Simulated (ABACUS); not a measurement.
The system is MnRh.

```
CELL_PARAMETERS angstrom
2.77893 0.00000 0.00000
0.00000 2.77893 0.00000
0.00000 0.00000 3.56000
ATOMIC_POSITIONS crystal
Rh 0.50000 0.50000 0.50000
Mn 0.00000 0.00000 0.00000
```

| Item | Value |
| --- | --- |
| Program | ABACUS 3.10.1 |
| Task | single point |
| Functional | PBE |
| Potentials or basis | PseudoDojo NC SR 0.4.1 PBE standard |
| Cutoff | 1320 eV |
| Density cutoff | 5279 eV |
| Basis | plane waves |
| k mesh | 10 × 10 × 8 |
| Occupations | fermi-dirac, width 0.05 eV |
| Spin | collinear spin, ferromagnetic start |
| Starting moments | [0.6, 4.0] μB |

On this cell: pressure 2.1 GPa; largest force under 0.003 eV/Å; net moment 3.48 μB per cell; band gap on the k mesh none (metal or under the smearing width).

The same run follows on a disturbed copy (atoms moved at random, drawn with an rms of 0.05 Å):

```
CELL_PARAMETERS angstrom
2.77893 0.00000 0.00000
0.00000 2.77893 0.00000
0.00000 0.00000 3.56000
ATOMIC_POSITIONS crystal
Rh 0.49701 0.51229 0.50088
Mn 0.98993 0.00367 0.00059
```

What does the disturbed cell give?

The energy (extrapolated to zero smearing) moves by +1.1 meV/atom; pressure 2.2 GPa; largest force 0.140 eV/Å; net moment 3.48 μB per cell; band gap on the k mesh none (metal or under the smearing width).

Forces on the atoms (eV/Å):
```
Rh  -0.089 -0.108 -0.007
Mn   0.089  0.108  0.007
```

Stress tensor (GPa, compression positive):
```
 4.80  0.02  0.00
 0.02  4.80  0.00
 0.00  0.00 -3.14
```

Of two timed runs behind this (PBE single point; inputs of 2 atoms), the shorter took 1.8 min of wall time and the longer 8.7 min, on 4 MPI ranks of Intel Xeon Platinum 8259CL (Skylake/Cascade Lake). Launch command: `OMP_NUM_THREADS=1 mpirun -np 4 abacus > log`. The hosts were shared with other jobs.
